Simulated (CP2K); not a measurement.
The system is MoPt.

```
Pt Mo
1.0
     2.82147    0.00000    0.00000
    -1.41074    2.44347    0.00000
     0.00000    0.00000    4.52709
Pt Mo
1 1
Direct
  0.33333 0.66667 0.50000
  0.66667 0.33333 0.00000
```

The cell comes from a database or a generator and needn't be the stable form of this composition.

Program: CP2K 2026.2. Alike in all runs: task single point; potentials or basis POTENTIAL_UZH Pt GTH-PBE-q18, Mo GTH-PBE-q14; TZVP-MOLOPT-PBE-GTH basis; no spin polarisation; cell as given; k mesh 11 × 11 × 6; smearing fermi-dirac 0.05 eV.

Q: Order these runs on this cell by their pressure, lowest first.
A. level PBE
B. level RPBE
C. level rev-vdW-DF2; cutoff of the non-local correlation (Ry) 300
D. level PBEsol
E. level LDA

A: E (-13.5 GPa), D (-9.5 GPa), C (-3.7 GPa), A (-1.0 GPa), B (2.4 GPa).

Caveats: the basis of atomic orbitals isn't converged, which shifts pressures, moduli and gaps; the potentials were made for another functional, which shifts forces and pressure (some runs).

Cost: 5 timed runs behind this (inputs of 2 atoms) took 84 s to 2.1 min of wall time each (median 1.7 min), on one thread of Intel Xeon 6975P-C (Granite Rapids). Of these: PBEsol single point, 84 s; rev-vdW-DF2 single point, 2.1 min. This isn't a like-for-like benchmark. The hosts were shared, so the times are rough.
